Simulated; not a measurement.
**MgBr2: band masses and rigid-band transport — the program, plane waves and PAW**

Space group P-3m1 (No. 164), 3 atoms in the cell of the first input below: a = 3.820 Å, b = 3.820 Å, c = 6.228 Å, α = 90.00°, β = 90.00°, γ = 120.00°.

The structure is a measured one, not always of the ambient phase, with its volume kept and shape and atoms relaxed (pressure 1.8 GPa with this functional, without spin–orbit coupling). Functional: PBE.

Spin–orbit coupling is left out. Kohn–Sham gap between the band edges found on a fine mesh: 4.34 eV.

Levels at points 0.012 Å⁻¹ about the band edges give the masses:

```yaml
crystal:
  lattice:
    - [3.8197516268, 0.0, 0.0]
    - [-1.9098758134, 3.308001945, 0.0]
    - [0.0, 0.0, 6.2280850833]
  atoms:
    - { symbol: Mg, position: [0.0, 0.0, 0.0] }
    - { symbol: Br, position: [0.3333333333, 0.6666666667, 0.2423134968] }
    - { symbol: Br, position: [0.6666666667, 0.3333333333, 0.7576865032] }
basis:
  ecutwfc: 420
  ecutrho_ratio: 4
kpoints:
  mp_grid: { grid: [10, 10, 6] }
hamiltonian:
  xc: pbe
scf:
  occupations: { method: gaussian, width: 0.05 }
output:
  forces: true
  stress: true
  eigenvalues: true
  eigenstates:
    kpoints:
      - [0.0, 0.0, 0.0]
      - [0.007295188, -0.003647594, 0.0]
      - [-0.007295188, 0.003647594, 0.0]
      - [0.0, 0.006317818, 0.0]
      - [0.0, -0.006317818, 0.0]
      - [0.0, 0.0, 0.011894766]
      - [0.0, 0.0, -0.011894766]
      - [0.005158477, 0.001888134, 0.0]
      - [-0.005158477, -0.001888134, 0.0]
      - [0.005158477, -0.002579239, 0.00841087]
      - [-0.005158477, 0.002579239, -0.00841087]
      - [0.0, 0.004467372, 0.00841087]
      - [0.0, -0.004467372, -0.00841087]
      - [0.004211879, 0.001541655, 0.006867447]
      - [-0.004211879, -0.001541655, -0.006867447]
      - [0.0, 0.0, 0.0]
      - [0.007295188, -0.003647594, 0.0]
      - [-0.007295188, 0.003647594, 0.0]
      - [0.0, 0.006317818, 0.0]
      - [0.0, -0.006317818, 0.0]
      - [0.0, 0.0, 0.011894766]
      - [0.0, 0.0, -0.011894766]
      - [0.005158477, 0.001888134, 0.0]
      - [-0.005158477, -0.001888134, 0.0]
      - [0.005158477, -0.002579239, 0.00841087]
      - [-0.005158477, 0.002579239, -0.00841087]
      - [0.0, 0.004467372, 0.00841087]
      - [0.0, -0.004467372, -0.00841087]
      - [0.004211879, 0.001541655, 0.006867447]
      - [-0.004211879, -0.001541655, -0.006867447]
    de_dk: true
    e_range: [-2.771445446883, 2.771445446871]
```

```bash
dft run input.yaml --threads 4 --pin off --max-ram 9216MiB --backend cpu --events-out ev --progress --plain --runs-dir out
```

Time: 2.2 s on 4 threads of Arm Neoverse V1, with other jobs on the host, peak memory 0.38 GiB.

Edges at k = (0.000, 0.000, 0.000) and (0.000, 0.000, 0.000); masses in electron masses along fixed Cartesian directions (which need not be the axes of a valley), negative for hole-like bands, for at most the three nearest levels of the same spin at these k-points, within 0.3 eV:

```
      edge  band  from the edge (meV)  degeneracy       x       y       z     111
   valence     1                    0           1      -5      -5  -0.308  -0.825
   valence     2                  172           2      -9      -9    -5.2    -7.3
   valence     3                  172           2  -0.331  -0.331    -5.2  -0.480
conduction     1                    0           1   0.262   0.262   0.315   0.278
```

These curvatures agree with the slopes at the same points. They hold at the edge alone, and further out the bands need not be parabolic. Degenerate bands can be warped: each is named by its order in energy along a direction and has no mass tensor of its own.

The states of the whole zone with their velocity products:

```yaml
crystal:
  lattice:
    - [3.8197516268, 0.0, 0.0]
    - [-1.9098758134, 3.308001945, 0.0]
    - [0.0, 0.0, 6.2280850833]
  atoms:
    - { symbol: Mg, position: [0.0, 0.0, 0.0] }
    - { symbol: Br, position: [0.3333333333, 0.6666666667, 0.2423134968] }
    - { symbol: Br, position: [0.6666666667, 0.3333333333, 0.7576865032] }
basis:
  ecutwfc: 420
  ecutrho_ratio: 4
kpoints:
  mp_grid: { grid: [10, 10, 6] }
hamiltonian:
  xc: pbe
scf:
  occupations: { method: gaussian, width: 0.05 }
output:
  forces: true
  stress: true
  eigenvalues: true
  states_by_energy: { minimum_broadening: 0.05 }
```

```bash
dft run input.yaml --threads 4 --pin off --max-ram 9216MiB --backend cpu --events-out ev --progress --plain --runs-dir out
```

Time: 94 s on 4 threads of Arm Neoverse V1 (shared host), peak memory 1.2 GiB.

From that table, at a constant relaxation time τ with Fermi–Dirac weights and rigid bands:

```json
{"T (K)": "600", "doping (cm⁻³)": "n 1e19", "μ − E_F (eV)": "2.181", "σ_xx/τ (10²⁰/Ω m s)": "0.00987", "S_xx (μV/K)": "-231", "Lorenz (10⁻⁸ V²/K²)": "1.90", "ħω_p,xx (eV)": "0.220"}
{"T (K)": "600", "doping (cm⁻³)": "p 1e19", "μ − E_F (eV)": "-2.006", "σ_xx/τ (10²⁰/Ω m s)": "0.00081", "S_xx (μV/K)": "558", "Lorenz (10⁻⁸ V²/K²)": "3.08", "ħω_p,xx (eV)": "0.063"}
{"T (K)": "600", "doping (cm⁻³)": "n 1e20", "μ − E_F (eV)": "2.419", "σ_xx/τ (10²⁰/Ω m s)": "0.0911", "S_xx (μV/K)": "-80", "Lorenz (10⁻⁸ V²/K²)": "2.21", "ħω_p,xx (eV)": "0.668"}
{"T (K)": "600", "doping (cm⁻³)": "p 1e20", "μ − E_F (eV)": "-2.131", "σ_xx/τ (10²⁰/Ω m s)": "0.0082", "S_xx (μV/K)": "366", "Lorenz (10⁻⁸ V²/K²)": "3.05", "ħω_p,xx (eV)": "0.200"}
{"T (K)": "600", "doping (cm⁻³)": "n 1e21", "μ − E_F (eV)": "3.024", "σ_xx/τ (10²⁰/Ω m s)": "0.63", "S_xx (μV/K)": "-60", "Lorenz (10⁻⁸ V²/K²)": "2.93", "ħω_p,xx (eV)": "1.756"}
{"T (K)": "600", "doping (cm⁻³)": "p 1e21", "μ − E_F (eV)": "-2.289", "σ_xx/τ (10²⁰/Ω m s)": "0.0904", "S_xx (μV/K)": "209", "Lorenz (10⁻⁸ V²/K²)": "2.64", "ħω_p,xx (eV)": "0.665"}
{"T (K)": "900", "doping (cm⁻³)": "n 1e19", "μ − E_F (eV)": "2.126", "σ_xx/τ (10²⁰/Ω m s)": "0.00954", "S_xx (μV/K)": "-283", "Lorenz (10⁻⁸ V²/K²)": "1.88", "ħω_p,xx (eV)": "0.216"}
{"T (K)": "900", "doping (cm⁻³)": "p 1e19", "μ − E_F (eV)": "-1.857", "σ_xx/τ (10²⁰/Ω m s)": "0.000906", "S_xx (μV/K)": "647", "Lorenz (10⁻⁸ V²/K²)": "2.52", "ħω_p,xx (eV)": "0.067"}
{"T (K)": "900", "doping (cm⁻³)": "n 1e20", "μ − E_F (eV)": "2.402", "σ_xx/τ (10²⁰/Ω m s)": "0.089", "S_xx (μV/K)": "-115", "Lorenz (10⁻⁸ V²/K²)": "2.14", "ħω_p,xx (eV)": "0.660"}
{"T (K)": "900", "doping (cm⁻³)": "p 1e20", "μ − E_F (eV)": "-2.038", "σ_xx/τ (10²⁰/Ω m s)": "0.00912", "S_xx (μV/K)": "450", "Lorenz (10⁻⁸ V²/K²)": "2.48", "ħω_p,xx (eV)": "0.211"}
{"T (K)": "900", "doping (cm⁻³)": "n 1e21", "μ − E_F (eV)": "2.989", "σ_xx/τ (10²⁰/Ω m s)": "0.623", "S_xx (μV/K)": "-83", "Lorenz (10⁻⁸ V²/K²)": "3.01", "ħω_p,xx (eV)": "1.747"}
{"T (K)": "900", "doping (cm⁻³)": "p 1e21", "μ − E_F (eV)": "-2.241", "σ_xx/τ (10²⁰/Ω m s)": "0.0957", "S_xx (μV/K)": "266", "Lorenz (10⁻⁸ V²/K²)": "2.24", "ħω_p,xx (eV)": "0.684"}
```

Question: Which of the dopings listed at 600 K has the largest power factor S²σ/τ along x?

Answer: n 1e19: 0.53, p 1e19: 0.25, n 1e20: 0.59, p 1e20: 1.1, n 1e21: 2.3, p 1e21: 4 (10¹¹ W/m K² s), so p 1e21 cm⁻³, if τ is the same for all. Along z the largest is 2.9, for p 1e21 cm⁻³, as the crystal conducts unlike along its axes.

Question: What conductivity mass along x follows from the plasma energy at 1e19 electrons per cm³ and 600 K, and how does it compare with the band-edge mass?

Answer: (ħω_p)² = ħ² n e²/(ε0 m) gives m = 0.285, against 0.262 at the edge: the two agree within a tenth.

Caveats: a Lorenz number over 3 comes from carriers at unlike energies: both signs excited across the gap, or a second valley or band; crystals with gaps this wide can seldom be doped to such densities with both signs of carrier, so the rows show what the bands would give; melting, decomposition and changes of phase at these temperatures weren't checked; no scattering is computed, and the gap isn't corrected; spin–orbit coupling, left out, splits the Br p valence bands by some tenths of an eV, so hole masses, degeneracies and p rows are those of the unsplit bands.

The band-edge masses suggest that the topmost valence state is Br p_z-like. Its lobes overlap across the gap between layers, so holes there are light along z but heavy in the plane. The degenerate pair 172 meV lower looks like p_x and p_y, with one light in-plane branch and weak dispersion along z. The conduction edge is light in all directions, as expected for a largely s-like antibonding state.

This explains why, at equal density and temperature, holes always have the larger Seebeck coefficient and the lower in-plane conductivity. Heating from 600 to 900 K raises σ_xx/τ in every p row but lowers it in every n row, probably because more holes reach the light in-plane branch. The p-type advantage in power factor at 600 K isn't general, since electrons win at 1e19. Nor do the rigid bands show that holes would be mobile: in so ionic a halide they may self-trap as small polarons, which would end band-like conduction.
